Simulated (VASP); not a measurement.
# TiRh3 under changes of volume

One of the cells (14.237 Å³/atom); the others are scaled copies at fixed shape and fractional positions:

```
Rh Ti
1.0
     3.84731    0.00000    0.00000
     0.00000    3.84731    0.00000
     0.00000    0.00000    3.84731
Rh Ti
3 1
Direct
  0.50000 0.50000 0.00000
  0.50000 0.00000 0.50000
  0.00000 0.50000 0.50000
  0.00000 0.00000 0.00000
```

```yaml
Program: VASP 6.6.1
Functional: PBEsol
Potentials_or_basis: VASP PAW PBE potentials, release 64 (Rh_pv, Ti_sv)
Cutoff: 520 eV
k_mesh: 7 × 7 × 7
Occupations: fermi-dirac, width 0.05 eV
Spin: no spin polarisation
```

| volume (Å³/atom) | energy over the lowest point (meV/atom) | pressure (GPa) |
| --- | --- | --- |
| 13.120 | 23.11 | 12.9 |
| 13.399 | ? | ? |
| 13.678 | 0.00 | 0.8 |
| 14.237 | 14.48 | -8.7 |
| 14.516 | 33.27 | -12.7 |
| 14.795 | 58.62 | -16.3 |

Problem. What does the run at 13.399 Å³/atom give?

Solution. Energy over the lowest point 6.29 meV/atom; pressure 6.5 GPa.

Worked out: A Birch-Murnaghan fit of order 3 (a polynomial in V^(-2/3)) to the other rows has its minimum at 13.72 Å³/atom with B0 = V·E''(V) = 259 GPa and B' = 4.8. It gives 6.29 meV/atom at 13.399 Å³/atom, against the run's 6.29, and -dE/dV = 6.5 GPa, against 6.5.

Energies are extrapolated to zero smearing.

Caveats: the PAW data sets were made with another functional, which shifts forces and pressure a little.

Timing: 5 timed runs behind this (PBEsol equation of state; inputs of 4 atoms) took 22 to 31 s of wall time each (median 26 s), on one MPI rank of Intel Xeon Platinum 8488C (Sapphire Rapids). Launch command: `mpirun -np 1 vasp_std > vasp.out`. The hosts were shared, so the times are rough.
